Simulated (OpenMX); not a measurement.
# SnS2 (Berndtite-2T) (P-3m1) in OpenMX: notebook, part 2 of 2

OpenMX 3.8.5.

### Step 3. Single point, PBE, 22.43 Å³/atom

SnS2.dat

```
System.CurrrentDirectory             ./
System.Name                          SnS2
DATA.PATH                            ./DFT_DATA13
level.of.stdout                      1
level.of.fileout                     0
Species.Number                       2
<Definition.of.Atomic.Species
  Sn  Sn7.0-s3p2d1           Sn_PBE13
  S   S7.0-s2p2d1            S_PBE13
Definition.of.Atomic.Species>

Atoms.Number                         3
Atoms.SpeciesAndCoordinates.Unit     FRAC
<Atoms.SpeciesAndCoordinates
    1  Sn    0.0000000000    0.0000000000    0.0000000000   7.000  7.000
    2  S     0.6666666667    0.3333333333    0.7500000000   3.000  3.000
    3  S     0.3333333333    0.6666666667    0.2500000000   3.000  3.000
Atoms.SpeciesAndCoordinates>

Atoms.UnitVectors.Unit               Ang
<Atoms.UnitVectors
     3.6390000000    0.0000000000    0.0000000000
    -1.8195000000    3.1514664444    0.0000000000
     0.0000000000    0.0000000000    5.8680000000
Atoms.UnitVectors>

scf.XcType                           GGA-PBE
scf.SpinPolarization                 off
scf.ElectronicTemperature            580.226
scf.energycutoff                     500.0
scf.maxIter                          100
scf.EigenvalueSolver                 band
scf.Kgrid                            9 9 5
scf.Mixing.Type                      rmm-diisk
scf.Init.Mixing.Weight               0.05
scf.Min.Mixing.Weight                0.001
scf.Max.Mixing.Weight                0.3
scf.Mixing.History                   25
scf.Mixing.StartPulay                8
scf.criterion                        1.0e-8
MD.Type                              nomd
```

Potentials or basis: OpenMX 2013 PBE set, Sn7.0-s3p2d1, S7.0-s2p2d1, fixed grid of 42 × 42 × 80 points.

On the command line:

```sh
> openmx SnS2.dat -nt 1 > SnS2.std
```

SnS2.out:

```text
Required cutoff energy (Ryd) for 3D-grids = 500.0000
      Used cutoff energy (Ryd) for 3D-grids = 490.8799, 490.8799, 513.6909
  Num. of grids of a-, b-, and c-axes = 42, 42, 80

  Num.Grid1.    42
  Num.Grid2.    42
  Num.Grid3.    80

  Cell_Volume =    454.131215970173 (Bohr^3)
  GridVol     =      0.003218050000 (Bohr^3)
  Cell vectors (bohr) of the grid cell (gtv)
    gtv_a =  0.163731258868,  0.000000000000,  0.000000000000
    gtv_b = -0.081865629434,  0.141795429574,  0.000000000000
    gtv_c =  0.000000000000,  0.000000000000,  0.138611401262
    |gtv_a| =  0.163731258868
    |gtv_b| =  0.163731258869
    |gtv_c| =  0.138611401262

***********************************************************

***********************************************************
                  SCF history at MD= 1
***********************************************************

   SCF=   1  NormRD=  1.000000000000  Uele= -15.872040554959
   SCF=   2  NormRD=  1.447643519051  Uele= -15.942967045568
   SCF=   3  NormRD=  1.409574253676  Uele= -15.953840334247
   SCF=   4  NormRD=  0.733909871971  Uele= -16.153492720821
   SCF=   5  NormRD=  0.411809080772  Uele= -16.242114945522
   SCF=   6  NormRD=  0.249562072165  Uele= -16.281012566029
   SCF=   7  NormRD=  0.161294339882  Uele= -16.298073667570
   SCF=   8  NormRD=  0.109109290521  Uele= -16.305532110302
   SCF=   9  NormRD=  0.018248173841  Uele= -16.306560895139
   SCF=  10  NormRD=  0.009814103637  Uele= -16.313395375809
   SCF=  11  NormRD=  0.000942706795  Uele= -16.308643497002
   SCF=  12  NormRD=  0.000060789389  Uele= -16.308700505189
   SCF=  13  NormRD=  0.000002353227  Uele= -16.308671493441
   SCF=  14  NormRD=  0.000000344256  Uele= -16.308670922739
   SCF=  15  NormRD=  0.000000137076  Uele= -16.308670949602
   SCF=  16  NormRD=  0.000000003904  Uele= -16.308670963628
   SCF=  17  NormRD=  0.000000000211  Uele= -16.308670966676

***********************************************************
        Total energy (Hartree) at MD = 1
***********************************************************

  Uele.        -16.308670966676

  Ukin.         58.924318393803
  UH0.        -987.415928111522
  UH1.           0.024146491372
  Una.         -47.868874145159
  Unl.          -8.937741077184
  Uxc0.         -9.027684116691
  Uxc1.         -9.027684116691
  Ucore.       911.173269307739
  Uhub.          0.000000000000
  Ucs.           0.000000000000
  Uzs.           0.000000000000
  Uzo.           0.000000000000
  Uef.           0.000000000000
  UvdW           0.000000000000
  Utot.        -92.156177374333

  Note:
[... 19 lines left out ...]
  (see also PRB 72, 045121(2005) for the energy contributions)

  Chemical potential (Hartree)      -0.182464532554

***********************************************************
           Eigenvalues (Hartree) of SCF KS-eq.
***********************************************************

   Chemical Potential (Hatree) =  -0.18246453255415
   Number of States            =  25.99999999999995
   Eigenvalues
              Up-spin           Down-spin

   kloop=0
   k1=  -0.44444 k2=  -0.44445 k3=  -0.40000

    1   -0.99762515428496  -0.99762515428496
    2   -0.99378400586840  -0.99378400586840
    3   -0.99300648403726  -0.99300648403726
    4   -0.99104109828051  -0.99104109828051
    5   -0.99053382667601  -0.99053382667601
    6   -0.64674255281473  -0.64674255281473
[... 11 lines left out ...]
   18    0.09858458223505   0.09858458223505
   19    0.17294259912641   0.17294259912641
   [... 21 higher levels ...]

   kloop=1
   k1=  -0.44444 k2=  -0.44445 k3=  -0.20000

    1   -0.99762014929425  -0.99762014929425
    2   -0.99378573362885  -0.99378573362885
    3   -0.99300308289157  -0.99300308289157
    4   -0.99104177677810  -0.99104177677810
    5   -0.99053783186219  -0.99053783186219
    6   -0.64880637311889  -0.64880637311889
[... 11 lines left out ...]
   18    0.08243452931788   0.08243452931788
   19    0.17019671344973   0.17019671344973
   [... 21 higher levels ...]

[... 46 lines left out ...]
  py          1   -0.003120514 -0.003120514  -0.006241028   0.000000000
  pz          1    0.005046760  0.005046760   0.010093521   0.000000000
   sum over m     -0.001222841 -0.001222841  -0.002445681   0.000000000
   sum over m+mul  0.828394434  0.828394434   1.656788868   0.000000000
  d3z^2-r^2   0    0.999503005  0.999503005   1.999006010   0.000000000
  dx^2-y^2    0    0.999182271  0.999182271   1.998364542   0.000000000
  dxy         0    0.999156288  0.999156288   1.998312575   0.000000000
  dxz         0    0.999304349  0.999304349   1.998608699   0.000000000
  dyz         0    0.999306169  0.999306169   1.998612338   0.000000000
   sum over m      4.996452081  4.996452081   9.992904163   0.000000000
   sum over m+mul  4.996452081  4.996452081   9.992904163   0.000000000

    2    S          Up spin      Down spin     Sum           Diff
            multiple
  s           0    0.947498974  0.947498974   1.894997947   0.000000000
   sum over m      0.947498974  0.947498974   1.894997947   0.000000000
  s           1    0.030385176  0.030385176   0.060770351   0.000000000
   sum over m      0.030385176  0.030385176   0.060770351   0.000000000
   sum over m+mul  0.977884149  0.977884149   1.955768299   0.000000000
  px          0    0.705793849  0.705793849   1.411587698   0.000000000
  py          0    0.705761923  0.705761923   1.411523846   0.000000000
  pz          0    0.762831218  0.762831218   1.525662435   0.000000000
   sum over m      2.174386990  2.174386990   4.348773980   0.000000000
  px          1    0.020335332  0.020335332   0.040670664   0.000000000
  py          1    0.020318222  0.020318222   0.040636444   0.000000000
  pz          1    0.029549536  0.029549536   0.059099071   0.000000000
   sum over m      0.070203089  0.070203089   0.140406178   0.000000000
   sum over m+mul  2.244590079  2.244590079   4.489180158   0.000000000
  d3z^2-r^2   0    0.009398827  0.009398827   0.018797653   0.000000000
  dx^2-y^2    0    0.009338883  0.009338883   0.018677766   0.000000000
  dxy         0    0.009341579  0.009341579   0.018683158   0.000000000
  dxz         0    0.017563681  0.017563681   0.035127361   0.000000000
  dyz         0    0.017554381  0.017554381   0.035108761   0.000000000
   sum over m      0.063197350  0.063197350   0.126394699   0.000000000
   sum over m+mul  0.063197350  0.063197350   0.126394699   0.000000000

    3    S          Up spin      Down spin     Sum           Diff
            multiple
  s           0    0.947498974  0.947498974   1.894997947   0.000000000
   sum over m      0.947498974  0.947498974   1.894997947   0.000000000
  s           1    0.030385176  0.030385176   0.060770351   0.000000000
   sum over m      0.030385176  0.030385176   0.060770351   0.000000000
   sum over m+mul  0.977884149  0.977884149   1.955768299   0.000000000
  px          0    0.705793849  0.705793849   1.411587698   0.000000000
  py          0    0.705761923  0.705761923   1.411523846   0.000000000
  pz          0    0.762831218  0.762831218   1.525662435   0.000000000
   sum over m      2.174386990  2.174386990   4.348773980   0.000000000
  px          1    0.020335332  0.020335332   0.040670664   0.000000000
  py          1    0.020318222  0.020318222   0.040636444   0.000000000
  pz          1    0.029549536  0.029549536   0.059099071   0.000000000
   sum over m      0.070203089  0.070203089   0.140406178   0.000000000
   sum over m+mul  2.244590079  2.244590079   4.489180158   0.000000000
  d3z^2-r^2   0    0.009398827  0.009398827   0.018797653   0.000000000
  dx^2-y^2    0    0.009338883  0.009338883   0.018677766   0.000000000
  dxy         0    0.009341579  0.009341579   0.018683158   0.000000000
  dxz         0    0.017563681  0.017563681   0.035127361   0.000000000
  dyz         0    0.017554381  0.017554381   0.035108761   0.000000000
   sum over m      0.063197350  0.063197350   0.126394699   0.000000000
   sum over m+mul  0.063197350  0.063197350   0.126394699   0.000000000

***********************************************************
       xyz-coordinates (Ang) and forces (Hartree/Bohr)
***********************************************************

<coordinates.forces
  3
    1    Sn     0.00000   0.00000   0.00000   0.000000000020 -0.000000000000  0.000000000001
    2     S     1.81950   1.05049   4.40100  -0.000059772976  0.000052060702 -0.013286346833
    3     S    -0.00000   2.10098   1.46700   0.000059772956 -0.000052060702  0.013286346833
coordinates.forces>

***********************************************************
       Fractional coordinates of the final structure
***********************************************************

     1     Sn     0.00000000000000   0.00000000000000   0.00000000000000
     2      S     0.66666666670000   0.33333333330000   0.75000000000000
     3      S     0.33333333330000   0.66666666670000   0.25000000000000
```

What came out:

- Free energy: -2507.6973 eV
- Largest force: 0.683 eV/Å
- Band gap on the k mesh: 1.55 eV, indirect (least direct gap 1.96 eV)
- Mulliken charges: Sn +1.14; S -0.57 e

Caveat: the basis has few d functions beyond the semicore shells, which can make volumes several per cent too large; Mulliken charges move with the basis; spin-orbit coupling is left out, which moves the levels of the heavy elements; an odd mesh through Γ misses points on the zone boundary, where band edges often lie; this functional lacks dispersion, which binds the layers, so the pressure and a relaxed spacing across them are unreliable; the basis of atomic orbitals isn't converged, which shifts pressures, moduli and gaps.

### Step 4. Single point, PBE, 21.98 Å³/atom (volume scaled by 0.98)

SnS2.dat, as its differences from that of step 3:

```diff
@@ -21,5 +21,5 @@
 <Atoms.UnitVectors
-     3.6390000000    0.0000000000    0.0000000000
-    -1.8195000000    3.1514664444    0.0000000000
-     0.0000000000    0.0000000000    5.8680000000
+     3.6145764453    0.0000000000    0.0000000000
+    -1.8072882227    3.1303150256    0.0000000000
+     0.0000000000    0.0000000000    5.8286162630
 Atoms.UnitVectors>
@@ -29,3 +29,2 @@
 scf.ElectronicTemperature            580.226
-scf.energycutoff                     500.0
 scf.maxIter                          100
@@ -41 +40,3 @@
 MD.Type                              nomd
+scf.Ngrid                            42 42 80
+scf.energycutoff                     500.0
```

On the command line:

```sh
> openmx SnS2.dat -nt 1 > SnS2.std
```

The run converged. Its results:

```
Free energy            : -2507.6321 eV
Largest force          : 0.928 eV/Å
Band gap on the k mesh : 1.60 eV, indirect (least direct gap 2.09 eV)
Mulliken charges       : Sn +1.16; S -0.58 e
```

Caveat: the basis has few d functions beyond the semicore shells, which can make volumes several per cent too large; Mulliken charges move with the basis; spin-orbit coupling is left out, which moves the levels of the heavy elements; an odd mesh through Γ misses points on the zone boundary, where band edges often lie; this functional lacks dispersion, which binds the layers, so the pressure and a relaxed spacing across them are unreliable; the basis of atomic orbitals isn't converged, which shifts pressures, moduli and gaps.

### Step 5. Single point, PBE, 22.88 Å³/atom (volume scaled by 1.02)

SnS2.dat, as its differences from that of step 4:

```diff
@@ -21,5 +21,5 @@
 <Atoms.UnitVectors
-     3.6145764453    0.0000000000    0.0000000000
-    -1.8072882227    3.1303150256    0.0000000000
-     0.0000000000    0.0000000000    5.8286162630
+     3.6631000401    0.0000000000    0.0000000000
+    -1.8315500200    3.1723376913    0.0000000000
+     0.0000000000    0.0000000000    5.9068620597
 Atoms.UnitVectors>
```

On the command line:

```sh
> openmx SnS2.dat -nt 1 > SnS2.std
```

The run converged. Its results:

```yaml
Free_energy: -2507.7452 eV
Largest_force: 0.458 eV/Å
Band_gap_on_the_k_mesh: 1.51 eV, indirect (least direct gap 1.84 eV)
Mulliken_charges: Sn +1.12; S -0.56 e
```

Caveat: the basis has few d functions beyond the semicore shells, which can make volumes several per cent too large; Mulliken charges move with the basis; spin-orbit coupling is left out, which moves the levels of the heavy elements; an odd mesh through Γ misses points on the zone boundary, where band edges often lie; this functional lacks dispersion, which binds the layers, so the pressure and a relaxed spacing across them are unreliable; the basis of atomic orbitals isn't converged, which shifts pressures, moduli and gaps.

### Step 6. Single point, PBE, 21.53 Å³/atom (volume scaled by 0.96)

SnS2.dat, as its differences from that of step 5:

```diff
@@ -21,5 +21,5 @@
 <Atoms.UnitVectors
-     3.6631000401    0.0000000000    0.0000000000
-    -1.8315500200    3.1723376913    0.0000000000
-     0.0000000000    0.0000000000    5.9068620597
+     3.5898182954    0.0000000000    0.0000000000
+    -1.7949091477    3.1088738388    0.0000000000
+     0.0000000000    0.0000000000    5.7886929809
 Atoms.UnitVectors>
```

Potentials or basis: OpenMX 2013 PBE set, Sn7.0-s3p2d1, S7.0-s2p2d1, fixed grid of 42 × 42 × 80 points.

On the command line:

```sh
> openmx SnS2.dat -nt 1 > SnS2.std
```

It converged, with:

```yaml
Free_energy: -2507.5477 eV
Largest_force: 1.194 eV/Å
Band_gap_on_the_k_mesh: 1.64 eV, indirect (least direct gap 2.15 eV)
Mulliken_charges: Sn +1.18; S -0.59 e
```

Caveat: the basis has few d functions beyond the semicore shells, which can make volumes several per cent too large; Mulliken charges move with the basis; spin-orbit coupling is left out, which moves the levels of the heavy elements; an odd mesh through Γ misses points on the zone boundary, where band edges often lie; this functional lacks dispersion, which binds the layers, so the pressure and a relaxed spacing across them are unreliable; the basis of atomic orbitals isn't converged, which shifts pressures, moduli and gaps; forces of over 1 eV/Å show positions far from the minimum, so gaps and moduli don't describe the material at rest.

### Step 7. Single point, PBE, 23.33 Å³/atom (volume scaled by 1.04)

SnS2.dat, as its differences from that of step 6:

```diff
@@ -21,5 +21,5 @@
 <Atoms.UnitVectors
-     3.5898182954    0.0000000000    0.0000000000
-    -1.7949091477    3.1088738388    0.0000000000
-     0.0000000000    0.0000000000    5.7886929809
+     3.6868870705    0.0000000000    0.0000000000
+    -1.8434435353    3.1929378640    0.0000000000
+     0.0000000000    0.0000000000    5.9452193816
 Atoms.UnitVectors>
```

On the command line:

```sh
> openmx SnS2.dat -nt 1 > SnS2.std
```

The run converged. Its results:

```yaml
Free_energy: -2507.7775 eV
Largest_force: 0.252 eV/Å
Band_gap_on_the_k_mesh: 1.46 eV, indirect (least direct gap 1.72 eV)
Mulliken_charges: Sn +1.11; S -0.55 e
```

Caveat: the basis has few d functions beyond the semicore shells, which can make volumes several per cent too large; Mulliken charges move with the basis; spin-orbit coupling is left out, which moves the levels of the heavy elements; an odd mesh through Γ misses points on the zone boundary, where band edges often lie; this functional lacks dispersion, which binds the layers, so the pressure and a relaxed spacing across them are unreliable; the basis of atomic orbitals isn't converged, which shifts pressures, moduli and gaps.

### Step 8. Single point, PBE, 21.09 Å³/atom (volume scaled by 0.94)

SnS2.dat, as its differences from that of step 7:

```diff
@@ -21,5 +21,5 @@
 <Atoms.UnitVectors
-     3.6868870705    0.0000000000    0.0000000000
-    -1.8434435353    3.1929378640    0.0000000000
-     0.0000000000    0.0000000000    5.9452193816
+     3.5647138496    0.0000000000    0.0000000000
+    -1.7823569248    3.0871327510    0.0000000000
+     0.0000000000    0.0000000000    5.7482112859
 Atoms.UnitVectors>
```

On the command line:

```sh
> openmx SnS2.dat -nt 1 > SnS2.std
```

It converged, with:

- Free energy: -2507.4418 eV
- Largest force: 1.483 eV/Å
- Band gap on the k mesh: 1.68 eV, indirect (least direct gap 2.21 eV)
- Mulliken charges: Sn +1.20; S -0.60 e

Caveat: the basis has few d functions beyond the semicore shells, which can make volumes several per cent too large; Mulliken charges move with the basis; spin-orbit coupling is left out, which moves the levels of the heavy elements; an odd mesh through Γ misses points on the zone boundary, where band edges often lie; this functional lacks dispersion, which binds the layers, so the pressure and a relaxed spacing across them are unreliable; the basis of atomic orbitals isn't converged, which shifts pressures, moduli and gaps; forces of over 1 eV/Å show positions far from the minimum, so gaps and moduli don't describe the material at rest.

### Step 9. Single point, PBE, 23.78 Å³/atom (volume scaled by 1.06)

SnS2.dat, as its differences from that of step 8:

```diff
@@ -21,5 +21,5 @@
 <Atoms.UnitVectors
-     3.5647138496    0.0000000000    0.0000000000
-    -1.7823569248    3.0871327510    0.0000000000
-     0.0000000000    0.0000000000    5.7482112859
+     3.7103710608    0.0000000000    0.0000000000
+    -1.8551855304    3.2132755961    0.0000000000
+     0.0000000000    0.0000000000    5.9830880420
 Atoms.UnitVectors>
```

Potentials or basis: OpenMX 2013 PBE set, Sn7.0-s3p2d1, S7.0-s2p2d1, fixed grid of 42 × 42 × 80 points.

On the command line:

```sh
> openmx SnS2.dat -nt 1 > SnS2.std
```

The run converged. Its results:

```
Free energy            : -2507.7960 eV
Largest force          : 0.063 eV/Å
Band gap on the k mesh : 1.41 eV, indirect (least direct gap 1.62 eV)
Mulliken charges       : Sn +1.09; S -0.54 e
```

Caveat: the basis has few d functions beyond the semicore shells, which can make volumes several per cent too large; Mulliken charges move with the basis; spin-orbit coupling is left out, which moves the levels of the heavy elements; an odd mesh through Γ misses points on the zone boundary, where band edges often lie; this functional lacks dispersion, which binds the layers, so the pressure and a relaxed spacing across them are unreliable; the basis of atomic orbitals isn't converged, which shifts pressures, moduli and gaps.

### Step 10. Equation of state, PBE

This step only gathers the single runs of the series.

The run converged. Its results:

```yaml
Equilibrium_volume: "24.23 Å³/atom (rough: see the caveat)"
Bulk_modulus_at_fixed_shape_and_positions: 72 GPa (rough)
```

Energy against volume, from the lowest point:
```tsv
volume (Å³/atom)	energy (meV/atom)
21.086	118.07
21.535	82.77
21.983	54.64
22.432	32.90
22.880	16.95
23.329	6.16
23.778	0.00
```

Caveat: the basis has few d functions beyond the semicore shells, which can make volumes several per cent too large; the minimum lies near or beyond the end of the volumes run; volumes in these bases differ from converged ones by about 1 %, for some elements by several; the cell was scaled at fixed shape and fractional positions, which overstates the stiffness of a crystal with free parameters, most of all of layers and chains; this functional lacks dispersion, which binds the layers, so the pressure and a relaxed spacing across them are unreliable; the basis of atomic orbitals isn't converged, which shifts pressures, moduli and gaps.
